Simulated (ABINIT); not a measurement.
**TiAs in ABINIT: convergence with nband**

TiAs:

```
As Ti
1.0
     3.68019    0.00000    0.00000
    -1.84009    3.18714    0.00000
     0.00000    0.00000    6.02367
As Ti
2 2
Direct
  0.33333 0.66667 0.25000
  0.66667 0.33333 0.75000
  0.00000 0.00000 0.00000
  0.00000 0.00000 0.50000
```

The cell is a database's computed one.

| Quantity | Value |
| --- | --- |
| Program | ABINIT 10.8.3 (patched build) |
| Task | single point |
| Functional | PBE |
| Potentials or basis | JTH PAW PBE v2.0 |
| Cutoff | 408 eV |
| k mesh | 8 × 8 × 5 |
| Occupations | methfessel-paxton, width 0.1 eV |
| Spin | no spin polarisation |

These are the settings of the first run; the series varies nband, with any setting tied to it.

Hardware: 1 thread of Arm Neoverse V1, on a shared host.

```csv
nband,energy less the tightest run (meV/atom),SCF cycles,CPU time (s),peak memory (GiB)
28,0.00,41,150,0.13
29,0.00,23,95,0.13
30,0.00,15,67,0.13
32,0.00,13,63,0.13
33,0.00,14,70,0.13
37,0.00,14,77,0.14
43,0.00,13,85,0.14
```

Against the tightest run, the energy stays within 1 meV/atom from 28 on. The tightest run that finished is the yardstick and may itself not be fully converged.
